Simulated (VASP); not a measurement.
## Ti2C: single point with PBE

Crystal: Ti2C.

```
Ti C
1.0
     1.54070    0.88952    4.81377
    -1.54070    0.88952    4.81377
     0.00000   -1.77905    4.81377
Ti C
2 1
Direct
  0.75450 0.75450 0.75450
  0.24550 0.24550 0.24550
  0.50000 0.50000 0.50000
```

The cell comes from a database or a generator and needn't be the stable form of this composition.

| Item | Value |
| --- | --- |
| Program | VASP 6.6.1 |
| Task | single point |
| Functional | PBE |
| Potentials or basis | VASP PAW PBE potentials, release 64 (Ti_sv, C) |
| Cutoff | 520 eV |
| k mesh | 10 × 10 × 10 |
| Occupations | fermi-dirac, width 0.05 eV |
| Spin | no spin polarisation |
| Further INCAR settings | ALGO = Normal; EDIFF = 1e-07; NBANDS = 21 |

| Property | Result |
| --- | --- |
| Pressure | 0.7 GPa |
| Largest force | 0.043 eV/Å |
| Band gap on the k mesh | none (metal or under the smearing width) |

Forces in eV/Å, atoms in the order of the input:
```
Ti   0.000  0.000 -0.043
Ti   0.000  0.000  0.043
C    0.000  0.000  0.000
```

Stress tensor (GPa, compression positive):
```
0.63 0.00 0.00
0.00 0.63 0.00
0.00 0.00 0.93
```

Levels at points of the mesh, in eV from the Fermi level:
```csv
k point,band 11,band 12,band 13,band 14,band 15,band 16,band 17,band 18
"(0.00, 0.00, 0.00)",-2.56,-2.56,-2.05,0.48,0.48,0.99,1.91,1.91
"(0.50, 0.00, 0.00)",-3.01,-2.46,-1.27,-0.97,0.12,1.81,2.66,2.83
"(0.50, 0.50, 0.00)",-2.87,-2.62,-1.65,-0.89,0.86,2.46,2.83,3.02
"(0.50, 0.50, 0.50)",-2.41,-2.41,-0.90,0.14,0.85,0.85,1.74,1.74
```

Run time: 5.6 min on 1 thread of Intel(R) Xeon(R) Platinum 8375C CPU @ 2.90GHz (Ice Lake) (shared host), peak memory 0.28 GiB.
